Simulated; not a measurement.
AlN with carbon replacing N — gradients around a point defect

Defect: carbon replacing N, cell charge -1, 48 atoms; a supercell of AlN (wurtzite type, P6_3mc) built from a COD entry, with the ions relaxed around the defect (PBE).

```
Al C N
1.0
     9.33000    0.00000    0.00000
    -3.11000    5.38668    0.00000
     0.00000    0.00000    9.96000
Al C N
24 1 23
Cartesian
  1.5546 0.8980 0.0237
  1.5552 0.8980 4.9099
  -0.0117 3.5841 0.0075
  -0.0012 3.5904 4.9853
  4.6554 0.9017 0.0115
  4.6682 0.8930 4.9834
  3.1109 3.5819 0.0136
  3.1144 3.5999 4.9786
  7.7853 0.9053 0.0085
  7.7722 0.9011 4.9865
  6.2305 3.5959 0.0083
  6.2165 3.5840 4.9839
  0.0021 1.7943 2.4971
  0.0056 1.7947 7.4501
  -1.5580 4.4905 2.4966
  -1.5544 4.4933 7.4494
  3.1122 1.7985 2.4960
  3.1062 1.7939 7.4480
  1.5422 4.4791 2.4753
  1.5554 4.4883 7.4832
  6.2151 1.7871 2.4924
  6.2189 1.7941 7.4814
  4.6806 4.5042 2.4847
  4.6640 4.4892 7.4812
  1.5564 0.8990 1.9302
  1.5558 0.8979 6.8439
  -0.0138 3.5834 1.9024
  0.0098 3.5971 6.8804
  4.6834 0.8951 1.9060
  4.6717 0.8912 6.8836
  3.1316 3.6161 1.9090
  3.1101 3.6015 6.8811
  7.7553 0.9073 1.9046
  7.7681 0.8938 6.8847
  6.2091 3.5649 1.9063
  6.2100 3.5853 6.8830
  -0.0254 1.8076 4.4234
  -0.0086 1.7998 9.3331
  -1.5597 4.4594 4.4232
  -1.5564 4.4789 9.3335
  3.1397 1.8137 4.4230
  3.1210 1.8031 9.3347
  1.5539 4.4869 4.3881
  1.5547 4.4872 9.3812
  6.2169 1.7896 4.3992
  6.2186 1.7939 9.3743
  4.6707 4.4962 4.3942
  4.6669 4.4909 9.3776
```

Atom numbers follow the list; atoms alike are taken as one site, whose name carries the number of the first.

The defect sits at fractional position (0.2224, 0.1669, 0.1938).

Method: Kohn–Sham DFT, PBE, plane waves and PAW (field gradients read without the response of the frozen cores, which leaves them typically 4 to 6 % off), scalar-relativistic, 420 eV cutoff, Γ-centred 3×4×3 k-points, Fermi–Dirac smearing 0.01 eV, cell charge -1.

C_Q = eQV_zz/h, which is 24.18 MHz for Q = 1 b and V_zz = 10²¹ V/m²; η = (V_xx − V_yy)/V_zz.

Moments used: Q(27Al) = 146.6 mb; Q(14N) = 20.44 mb. A dash for C_Q marks nuclei without such a moment.

Problem. What gradients do the nuclei at and around the defect feel?

Solution. The run is not spin-polarised.

```json
{"site": "C", "atoms alike": "1", "distance (Å)": "0.00", "to the next image (Å)": "6.22", "V_zz (10²¹ V/m²)": "0.45", "η": "0.66", "C_Q (MHz)": "–"}
{"site": "Al13", "atoms alike": "1", "distance (Å)": "1.88", "to the next image (Å)": "4.79", "V_zz (10²¹ V/m²)": "-2.72", "η": "0.40", "C_Q (MHz)": "-9.63"}
{"site": "Al15", "atoms alike": "1", "distance (Å)": "1.88", "to the next image (Å)": "4.79", "V_zz (10²¹ V/m²)": "-2.72", "η": "0.39", "C_Q (MHz)": "-9.64"}
{"site": "Al17", "atoms alike": "1", "distance (Å)": "1.88", "to the next image (Å)": "6.50", "V_zz (10²¹ V/m²)": "-2.76", "η": "0.29", "C_Q (MHz)": "-9.80"}
{"site": "Al1", "atoms alike": "1", "distance (Å)": "1.91", "to the next image (Å)": "6.51", "V_zz (10²¹ V/m²)": "-2.26", "η": "0.03", "C_Q (MHz)": "-8.03"}
{"site": "Al2", "atoms alike": "1", "distance (Å)": "2.98", "to the next image (Å)": "6.90", "V_zz (10²¹ V/m²)": "1.44", "η": "0.05", "C_Q (MHz)": "5.10"}
{"site": "N37", "atoms alike": "1", "distance (Å)": "3.09", "to the next image (Å)": "5.35", "V_zz (10²¹ V/m²)": "-0.47", "η": "0.30", "C_Q (MHz)": "-0.234"}
{"site": "N39", "atoms alike": "1", "distance (Å)": "3.09", "to the next image (Å)": "5.35", "V_zz (10²¹ V/m²)": "-0.49", "η": "0.42", "C_Q (MHz)": "-0.244"}
{"site": "N41", "atoms alike": "1", "distance (Å)": "3.09", "to the next image (Å)": "6.91", "V_zz (10²¹ V/m²)": "-0.51", "η": "0.16", "C_Q (MHz)": "-0.254"}
{"site": "N36", "atoms alike": "1", "distance (Å)": "5.85", "to the next image (Å)": "5.90", "V_zz (10²¹ V/m²)": "-0.21", "η": "0.35", "C_Q (MHz)": "-0.105"}
{"site": "Al22", "atoms alike": "1", "distance (Å)": "6.48", "to the next image (Å)": "6.48", "V_zz (10²¹ V/m²)": "0.24", "η": "0.36", "C_Q (MHz)": "0.851"}
```

The nearest sites are listed, then the nearest (where missing) and the farthest of each element: 11 of 48 sites, with |V_zz| up to 1.29 on the others.

In the pure host the sites of Al and N aren't cubic and carry a gradient already, which isn't given here, so their values aren't the defect's effect alone.

The impurity has 4 Al at 1.88–1.91 Å; also 1 Al at 2.98 Å.

The defect repeats with the cell of 48 atoms, so it feels its images. N36 and Al22 lie about as near to a second image as to the first, so V_zz and η there (zeros too) aren't those beside a lone defect. The shape of the repeated cell lowers the symmetry of the defect's site from 3m to 1, so η and the spread among like neighbours partly reflect the cell. A uniform background compensates the cell's charge.

Time and hardware: the run behind this (48 atoms in its input) took 2.2 min (wall time) on 4 threads of Intel Xeon Platinum 8488C (Sapphire Rapids), with a peak memory of 2.5 GiB. Launch command: `dft run input.yaml --threads 4 --pin off --max-ram 8192MiB --backend cpu --events-out ev --progress --plain --runs-dir out`. The machine was shared, so the time is rough. The program was a development build.
